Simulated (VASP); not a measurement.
# CsH (Fm-3m) in VASP: further runs

One crystal, CsH, is run at these levels: r2SCAN+D3(BJ), LDA, PBE; tasks: relaxation of cell and atoms, single point.

Everything below comes from runs of VASP 6.6.1. Logs are shortened: lines on timing, memory, paths and dates and some standing lists are left out, and cuts for length are marked.

**1. Starting point**

The structure is cubic, space group Fm-3m (No. 225). Conventional cell: a = 6.376 Å, b = 6.376 Å, c = 6.376 Å, α = 90.00°, β = 90.00°, γ = 90.00°. Around Cs (site symmetry m-3m) lie 6 H at 3.19 Å. Around H (site symmetry m-3m) lie 6 Cs at 3.19 Å.

**2. Relaxation of cell and atoms, r2SCAN+D3(BJ)**

run.py

```python
from ase.calculators.vasp import Vasp
from ase.filters import FrechetCellFilter
from ase.optimize import BFGSLineSearch
from ase.spacegroup import crystal

atoms = crystal(
    ['Cs', 'H'],
    basis=[[0.0, 0.0, 0.0], [0.5, 0.0, 0.0]],
    spacegroup=225,
    setting=1,
    cellpar=[6.376, 6.376, 6.376, 90.0, 90.0, 90.0],
    primitive_cell=True,
)
calc = Vasp(
    directory='calc',
    xc='r2scan',
    pp='PBE',
    setups='recommended',
    prec='Accurate',
    encut=600,
    ediff=1e-06,
    ismear=0,
    sigma=0.05,
    lreal=False,
    lasph=True,
    nelm=60,
    algo='Normal',
    isif=2,
    lwave=False,
    lcharg=False,
    lmixtau=True,
    ivdw=12,
    vdw_s6=1.0,
    vdw_s8=0.78981345,
    vdw_a1=0.49484001,
    vdw_a2=5.73083694,
    kpts=[7, 7, 7],
    gamma=True,
)
atoms.calc = calc
opt = BFGSLineSearch(FrechetCellFilter(atoms), trajectory='relax.traj')
converged = opt.run(fmax=0.02, steps=40)
print('converged:', converged)

print('energy (eV):', atoms.get_potential_energy())
print('free energy (eV):', atoms.get_potential_energy(force_consistent=True))
print('forces (eV/A):')
print(atoms.get_forces())
print('stress (eV/A^3, Voigt):', atoms.get_stress())
print('Fermi level (eV):', calc.get_fermi_level())
print('cell (A, degrees):', atoms.cell.cellpar())
print('volume (A^3):', atoms.get_volume())
print('scaled positions:')
print(atoms.get_scaled_positions())
```

Potentials or basis: VASP PAW PBE potentials, release 64 (Cs_sv, H).

Command:

```console
$ python run.py
```

Output:

```text
Step[ FC]     Time          Energy          fmax
BFGSLineSearch:    0[  0] --:--:--      -29.091118       0.0393
BFGSLineSearch:    1[  3] --:--:--      -29.091849       0.0024
converged: True
energy (eV): -29.09184893
free energy (eV): -29.09184893
forces (eV/A):
[[ 0. -0.  0.]
 [-0.  0. -0.]]
stress (eV/A^3, Voigt): [ 7.55310235e-05  7.55310235e-05  7.55310235e-05  0.00000000e+00
 -0.00000000e+00 -0.00000000e+00]
Fermi level (eV): 0.12850449
cell (A, degrees): [ 4.48063337  4.48063337  4.48063337 60.         60.         60.        ]
volume (A^3): 63.60675356634572
scaled positions:
[[0.  0.  0. ]
 [0.5 0.5 0.5]]
```

OUTCAR:

```text
ENCUT = 600.000000
   EDIFF = 1.00e-06
   METAGGA = R2SCAN
   PREC = Accurate
   ISIF = 2
   ISMEAR = 0
   NELM = 60
   IVDW = 12
   LASPH = .TRUE.
   LREAL = .FALSE.
 IVDW          = 12

 ion  position               nearest neighbor table
   1  0.000  0.000  0.000-
   2  0.500  0.500  0.500-

  LATTYP: Found a face centered cubic cell.
 ALAT       =     6.3365724844

  Lattice vectors:

 A1 = (   0.0000000000,   3.1682862422,   3.1682862422)
 A2 = (   3.1682862422,   0.0000000000,   3.1682862422)
 A3 = (   3.1682862422,   3.1682862422,   0.0000000000)

Analysis of symmetry for initial positions (statically):
=====================================================================
 Subroutine PRICEL returns:
 Original cell was already a primitive cell.

 Routine SETGRP: Setting up the symmetry group for a
 face centered cubic supercell.

 Subroutine GETGRP returns: Found 48 space group operations
 (whereof 48 operations were pure point group operations)
 out of a pool of 48 trial point group operations.

The static configuration has the point symmetry O_h .

Analysis of symmetry for dynamics (positions and initial velocities):
=====================================================================
 Subroutine PRICEL returns:
 Original cell was already a primitive cell.

 Routine SETGRP: Setting up the symmetry group for a
 face centered cubic supercell.

 Subroutine GETGRP returns: Found 48 space group operations
 (whereof 48 operations were pure point group operations)
 out of a pool of 48 trial point group operations.

The dynamic configuration has the point symmetry O_h .

 Subroutine INISYM returns: Found 48 space group operations
 (whereof 48 operations are pure point group operations),
 and found     1 'primitive' translations

----------------------------------------------------------------------------------------

                                     Primitive cell

  volume of cell :      63.6068

  direct lattice vectors                    reciprocal lattice vectors
     0.000000000  3.168286242  3.168286242    -0.157814024  0.157814024  0.157814024
     3.168286242  0.000000000  3.168286242     0.157814024 -0.157814024  0.157814024
     3.168286242  3.168286242  0.000000000     0.157814024  0.157814024 -0.157814024

  length of vectors
     4.480633373  4.480633373  4.480633373     0.273341907  0.273341907  0.273341907

  position of ions in fractional coordinates (direct lattice)
     0.000000000  0.000000000  0.000000000
     0.500000000  0.500000000  0.500000000

  ion indices of the primitive-cell ions
   primitive index   ion index
                 1           1
                 2           2

----------------------------------------------------------------------------------------

 KPOINTS: KPOINTS created by Atomic Simulation Env

Automatic generation of k-mesh.
 Grid dimensions read from file:
 generate k-points for:    7    7    7

 Generating k-lattice:

  Cartesian coordinates                     Fractional coordinates (reciprocal lattice)
    -0.022544861  0.022544861  0.022544861     0.142857143  0.000000000  0.000000000
     0.022544861 -0.022544861  0.022544861     0.000000000  0.142857143  0.000000000
     0.022544861  0.022544861 -0.022544861     0.000000000  0.000000000  0.142857143

  Length of vectors
     0.039048844  0.039048844  0.039048844

  Shift w.r.t. Gamma in fractional coordinates (k-lattice)
     0.000000000  0.000000000  0.000000000

 Subroutine IBZKPT returns following result:
 ===========================================

 Found     20 irreducible k-points:

 Following reciprocal coordinates:
            Coordinates               Weight
  0.000000  0.000000  0.000000      1.000000
  0.142857  0.000000  0.000000      8.000000
  0.285714  0.000000  0.000000      8.000000
  0.428571  0.000000  0.000000      8.000000
  0.142857  0.142857  0.000000      6.000000
  0.285714  0.142857  0.000000     24.000000
[... 12 lines left out ...]
 -0.428571  0.428571  0.142857     24.000000
 -0.285714  0.428571  0.142857     24.000000
   k-points           NKPTS =     20   k-points in BZ     NKDIM =     20   number of bands    NBANDS=      9
   number of dos      NEDOS =    301   number of ions     NIONS =      2
   total plane-waves  NPLWV =  46656
   dimension x,y,z NGX =    36 NGY =   36 NGZ =   36
   dimension x,y,z NGXF=    72 NGYF=   72 NGZF=   72
   ions per type =               1   1
   NGX,Y,Z   is equivalent  to a cutoff of  13.36, 13.36, 13.36 a.u.
   NGXF,Y,Z  is equivalent  to a cutoff of  26.71, 26.71, 26.71 a.u.
 SYSTEM =  unknown system
   PREC   = accura    normal or accurate (medium, high low for compatibility)
   ISTART =      0    job   : 0-new  1-cont  2-samecut
   ICHARG =      2    charge: 1-file 2-atom 10-const
   ISPIN  =      1    spin polarized calculation?
   LNONCOLLINEAR =      F non collinear calculations
   LSORBIT =      F    spin-orbit coupling
   LASPH  =      T    aspherical Exc in radial PAW
   ENCUT  =  600.0 eV  44.10 Ry    6.64 a.u.   8.95  8.95  8.95*2*pi/ulx,y,z
   NELM   =     60;   NELMIN=  2; NELMDL=  0     # of ELM steps
   EDIFF  = 0.1E-05   stopping-criterion for ELM
   LREAL  =      F    real-space projection
   EDIFFG = 0.1E-04   stopping-criterion for IOM
   NSW    =      0    number of steps for IOM
   IBRION =     -1    ionic relax: 0-MD 1-quasi-New 2-CG
   NFREE  =      0    steps in history (QN), initial steepest desc. (CG)
   ISIF   =      2    stress and relaxation
   ISYM   =      2    0-nonsym 1-usesym 2-fastsym
   POTIM  = 0.5000    time-step for ionic-motion
   TEBEG  =    0.0;   TEEND  =   0.0 temperature during run
   PSTRESS=    0.0 pullay stress
   NELECT =      10.0000    total number of electrons
   NUPDOWN=      -1.0000    fix difference up-down
   EMIN   =  10.00;   EMAX   =-10.00  energy-range for DOS
   EFERMI =   0.00;   METHOD = LEGACY
   ISMEAR =     0;   SIGMA  =   0.05  broadening in eV -4-tet -1-fermi 0-gaus
   EFERMI_NEDOS =   21; number of points for ismear=-14 and -15
   IALGO  =     38    algorithm
   IMIX   =      4    mixing-type and parameters
     AMIX     =   0.40;   BMIX     =  1.00
     AMIX_MAG =   1.60;   BMIX_MAG =  1.00
  volume/ion in A,a.u.               =      31.80       214.62
  Fermi-wavevector in a.u.,A,eV,Ry     =   0.883569  1.669703 10.621987  0.780694
  Thomas-Fermi vector in A             =   2.004353
   LORBIT       =      0    0 simple, 1 ext, 2 COOP (PROOUT), +10 PAW based schemes
   METAGGA = R2SCAN    functional components
   LHFCALC =     F    Hartree Fock is set to
   AEXX    =    0.0000 exact exchange contribution
   IVDW    =    12    specifies the selected vdW correction
   LEPSILON=     F    determine dielectric tensor
   LRPA    =     F    only Hartree local field effects (RPA)
 non-spin polarized calculation
 Gauss-broadening in eV      SIGMA  =   0.05
  energy-cutoff  :      600.00
  volume of cell :       63.61
 maximum number of plane-waves:      2137
   NGX = 17   NGY = 17   NGZ = 17

 number of electron      10.0000000 magnetization

 number of electron       9.9999999 magnetization

 Free energy of the ion-electron system (eV)
  ---------------------------------------------------
  ext. energy  EPLUGINS =         0.00000000
  ---------------------------------------------------
  free energy    TOTEN  =       -28.98746680 eV

  energy without entropy =      -28.98746680  energy(sigma->0) =      -28.98746680

 E-fermi :   0.1285     XC(G=0):  -7.6316

 val. band max:       -0.1235543438   @ k =   0.4286   0.0000   0.0000
 cond. band min:       2.7575465349   @ k =   0.4286   0.0000   0.0000
 fundamental gap:      2.8811008787
 Fermi energy:         0.1285044878

 k-point     1 :       0.0000    0.0000    0.0000
  band No.  band energies     occupation
      1     -22.1045      2.00000
      2      -8.1699      2.00000
      3      -8.1699      2.00000
      4      -8.1699      2.00000
      5      -1.7113      2.00000
      6       5.6642      0.00000
      7       5.6642      0.00000
      8       5.6642      0.00000
      9       6.3807      0.00000
[... 217 lines left out ...]
 k-point    20 :      -0.2857    0.4286    0.1429
  band No.  band energies     occupation
      1     -21.9909      2.00000
      2      -8.7266      2.00000
      3      -8.7027      2.00000
      4      -8.4390      2.00000
      5      -0.7449      2.00000
      6       4.1158      0.00000
      7       4.8200      0.00000
      8       6.0767      0.00000
      9       8.4026      0.00000

------------------------ aborting loop because EDIFF is reached ----------------------------------------

 Edisp (eV)   -0.10438

 E8    (eV) :    -0.0466

  FORCE on cell =-STRESS in cart. coord.  units (eV):
  Direction    XX          YY          ZZ          XY          YZ          ZX
  --------------------------------------------------------------------------------------
  -------------------------------------------------------------------------------------
  Total      -0.00480    -0.00480    -0.00480     0.00000    -0.00000     0.00000
  in kB      -0.12101    -0.12101    -0.12101     0.00000    -0.00000     0.00000
  external pressure =       -0.12 kB  Pullay stress =        0.00 kB

 VOLUME and BASIS-vectors are now :
 -----------------------------------------------------------------------------
  energy-cutoff  :      600.00
  volume of cell :       63.61
      direct lattice vectors                 reciprocal lattice vectors
     0.000000000  3.168286242  3.168286242    -0.157814024  0.157814024  0.157814024
     3.168286242  0.000000000  3.168286242     0.157814024 -0.157814024  0.157814024
     3.168286242  3.168286242  0.000000000     0.157814024  0.157814024 -0.157814024

 POSITION                                       TOTAL-FORCE (eV/Angst)
 -----------------------------------------------------------------------------------
      0.00000      0.00000      0.00000         0.000000     -0.000000      0.000000
      3.16829      3.16829      3.16829        -0.000000      0.000000     -0.000000
 -----------------------------------------------------------------------------------
    total drift:                               -0.000000      0.000000      0.000000

  FREE ENERGIE OF THE ION-ELECTRON SYSTEM (eV)
  ---------------------------------------------------
  free  energy   TOTEN  =       -29.0918489327 eV

  energy  without entropy=      -29.0918489327  energy(sigma->0) =      -29.09184893
```

INCAR:

```text
ENCUT = 600.000000
SIGMA = 0.050000
VDW_S6 = 1.000000
VDW_S8 = 0.789813
VDW_A1 = 0.494840
VDW_A2 = 5.730837
EDIFF = 1.00e-06
ALGO = Normal
METAGGA = R2SCAN
PREC = Accurate
ISIF = 2
ISMEAR = 0
NELM = 60
IVDW = 12
LASPH = .TRUE.
LCHARG = .FALSE.
LWAVE = .FALSE.
LMIXTAU = .TRUE.
LREAL = .FALSE.
```

It took 9.4 min on 1 thread of AMD EPYC 7R43 (Zen 3), shared host; peak memory 0.18 GiB.

What came out:

| Item | Value |
| --- | --- |
| Free energy | -29.0918 eV |
| Relaxed volume | 31.80 Å³/atom |
| Relaxed cell | a = 4.481 Å, b = 4.481 Å, c = 4.481 Å, α = 60.00°, β = 60.00°, γ = 60.00° |
| Space group after relaxing (to 0.05 Å) | Fm-3m (No. 225) |
| Energy gained by relaxing | 0.4 meV/atom |
| Ionic steps | 2 |
| Pressure after relaxing | 0.0 GPa |
| Band gap on the k mesh | 2.88 eV, direct |
| Dispersion energy per atom | -0.052 eV |

Step by step:
```
step  energy change (eV)  largest force (eV/Å)  pressure (GPa)  volume (Å³)
   1              0.0000                0.0000           -0.19        64.80
   2             -0.0007                0.0000           -0.01        63.61
```

Final structure:
```yaml
crystal:
  lattice:
    - [0.00000, 3.16829, 3.16829]
    - [3.16829, 0.00000, 3.16829]
    - [3.16829, 3.16829, 0.00000]
  atoms:
    - { symbol: Cs, position: [0.00000, 0.00000, 0.00000] }
    - { symbol: H, position: [0.50000, 0.50000, 0.50000] }
```

Levels at points of the mesh, in eV from the valence-band top:
| k point | band 3 | band 4 | band 5 | band 6 | band 7 | band 8 |
| --- | --- | --- | --- | --- | --- | --- |
| (0.00, 0.00, 0.00) | -8.05 | -8.05 | -1.59 | 5.79 | 5.79 | 5.79 |

Caveat: the PAW data sets were made with another functional, which shifts forces and pressure a little; spin-orbit coupling is left out, which moves the levels of the heavy elements; an odd mesh through Γ misses points on the zone boundary, where band edges often lie. r2SCAN opens gaps a little over a GGA but as a rule still falls short of measured ones.

**3. Relaxation of cell and atoms, LDA**

INCAR

```
PREC = Accurate
ENCUT = 600
EDIFF = 1E-7
ISMEAR = 0
SIGMA = 0.02
LREAL = F
LASPH = T
NELM = 100
ALGO = Normal
ISIF = 3
LWAVE = F
LCHARG = F
IBRION = 2
NSW = 60
EDIFFG = -0.005
```

KPOINTS

```
Automatic mesh
0
Gamma
  6 6 6
```

POSCAR

```
CsH
1.0
    0.0000000000      3.1880000000      3.1880000000
    3.1880000000      0.0000000000      3.1880000000
    3.1880000000      3.1880000000      0.0000000000
Cs H
1 1
Direct
    0.0000000000      0.0000000000      0.0000000000
    0.5000000000      0.5000000000      0.5000000000
```

Potentials or basis: VASP PAW LDA potentials, release 64 (Cs_sv, H).

Command:

```console
$ cat potpaw_LDA.64/Cs_sv/POTCAR potpaw_LDA.64/H/POTCAR > POTCAR
$ mpirun -np 1 vasp_std > vasp.out
```

Run time: 23 s. Hardware: 1 thread of Intel Xeon Platinum 8259CL at 2.50GHz (Skylake/Cascade Lake), shared host; peak memory 0.19 GiB.

Results (log left out):

```yaml
Free_energy: -4.9239 eV
Relaxed_volume: 28.54 Å³/atom
Relaxed_cell: a = 4.322 Å, b = 4.322 Å, c = 4.322 Å, α = 60.00°, β = 60.00°, γ = 60.00°
Space_group_after_relaxing_to_0.05_Å: Fm-3m (No. 225)
Energy_gained_by_relaxing: 15.9 meV/atom
Ionic_steps: 4
Pressure_after_relaxing: 0.0 GPa
Band_gap_on_the_k_mesh: 1.74 eV, direct
```

The path:
```csv
step,energy change (eV),largest force (eV/Å),pressure (GPa),volume (Å³)
1,0.0000,0.0000,-1.21,64.80
2,-0.0151,0.0000,-0.93,62.54
3,-0.0317,0.0000,-0.12,57.69
4,-0.0319,0.0000,0.01,57.08
```

Final structure:
```xyz
2
Lattice="0.0000 3.0559 3.0559 3.0559 0.0000 3.0559 3.0559 3.0559 0.0000" Properties=species:S:1:pos:R:3 pbc="T T T"
Cs    0.0000    0.0000    0.0000
H     3.0559    3.0559    3.0559
```

Levels at points of the mesh, in eV from the valence-band top:
```tsv
k point	band 2	band 3	band 4	band 5	band 6	band 7	band 8	band 9
(0.00, 0.00, 0.00)	-7.85	-7.85	-7.85	-2.16	4.93	4.93	4.93	6.10
(0.50, 0.00, 0.00)	-9.09	-7.99	-7.99	0.00	1.74	4.45	4.45	7.37
(0.50, 0.50, 0.00)	-8.90	-8.25	-8.25	-1.63	2.54	5.81	8.46	8.57
```

Caveat: spin-orbit coupling is left out, which moves the levels of the heavy elements; the volume moved by -12 % from the deposited cell, more than functionals usually miss.

**4. Single point, PBE**

INCAR

```
ALGO = Normal
EDIFF = 1E-6
ENCUT = 450
GGA = PE
ISIF = 2
ISMEAR = 0
LASPH = True
LCHARG = True
LELF = True
LREAL = False
LVHAR = True
LWAVE = False
NELM = 100
PREC = Accurate
SIGMA = 0.02
```

KPOINTS

```
k-points
0
Gamma
  4 4 4
```

POSCAR is that of step 3.

Potentials or basis: VASP PAW PBE potentials, release 64 (Cs_sv_GW, H_GW).

Command:

```console
$ cat potpaw_PBE.64/Cs_sv_GW/POTCAR potpaw_PBE.64/H_GW/POTCAR > POTCAR
$ mpirun -np 1 vasp_std > vasp.out
```

Run time: 16 s. Hardware: 1 thread of Intel Xeon Platinum 8259CL at 2.50GHz (Skylake/Cascade Lake), shared host; peak memory 0.18 GiB.

Results (log left out):

| Item | Value |
| --- | --- |
| Free energy | -6.2258 eV |
| Pressure | 0.1 GPa |
| Band gap on the k mesh | 2.33 eV, direct |

Levels at points of the mesh, in eV from the valence-band top:
| k point | band 2 | band 3 | band 4 | band 5 | band 6 | band 7 | band 8 | band 9 |
| --- | --- | --- | --- | --- | --- | --- | --- | --- |
| (0.00, 0.00, 0.00) | -7.88 | -7.88 | -7.88 | -1.69 | 5.24 | 5.24 | 5.24 | 5.90 |
| (0.50, 0.00, 0.00) | -8.71 | -7.97 | -7.97 | 0.00 | 2.33 | 4.79 | 4.79 | 7.26 |
| (0.50, 0.50, 0.00) | -8.58 | -8.15 | -8.15 | -1.14 | 3.21 | 5.69 | 8.00 | 8.16 |

Caveat: the k mesh is coarse (spacing up to 0.43 Å⁻¹), so the values aren't converged; spin-orbit coupling is left out, which moves the levels of the heavy elements.

**5. The reference run**

An earlier run on the cell as given: functional PBEsol; potentials or basis VASP PAW PBE potentials, release 64 (Cs_sv, H); cutoff 520 eV; k mesh 7 × 7 × 7; occupations fermi-dirac, width 0.05 eV; no spin polarisation.

- Pressure: -0.5 GPa
- Band gap on the k mesh: 2.39 eV, direct

**6. Overview**

| task | level | potentials or basis | cell | k mesh | cutoff (eV) | smearing | optimiser | ladder | mesh quality | gap on the mesh (eV) | pressure (GPa) | relaxed volume (Å³/atom) |
| --- | --- | --- | --- | --- | --- | --- | --- | --- | --- | --- | --- | --- |
| relaxation of cell and atoms | r2SCAN+D3(BJ) | VASP PAW PBE potentials, release 64 (Cs_sv, H) | relaxed | 7 × 7 × 7 | 600 | gaussian 0.05 eV | BFGSLineSearch | - | not flagged | 2.88 | 0.0 | 31.80 |
| relaxation of cell and atoms | LDA | VASP PAW LDA potentials, release 64 (Cs_sv, H) | relaxed | 6 × 6 × 6 | 600 | gaussian 0.02 eV | - | gaps | not flagged | 1.74 | 0.0 | 28.54 |
| single point | PBE | VASP PAW PBE potentials, release 64 (Cs_sv_GW, H_GW) | as given | 4 × 4 × 4 | 450 | gaussian 0.02 eV | - | - | coarse | 2.33 | 0.1 | - |
| single point | PBEsol | VASP PAW PBE potentials, release 64 (Cs_sv, H) | as given | 7 × 7 × 7 | 520 | fermi-dirac 0.05 eV | - | free | not flagged | 2.39 | -0.5 | - |

Alike in all rows: no spin polarisation.

Caveats: some runs use coarse meshes; spin-orbit coupling is left out, which moves the levels of the heavy elements; the PAW data sets were made with another functional, which shifts forces and pressure a little (some runs); an odd mesh through Γ misses points on the zone boundary, where band edges often lie (some runs); the volume moved by -12 % from the deposited cell, more than functionals usually miss (some runs).

Total energies depend on the potentials used, so only differences within one code and one set of settings carry meaning.
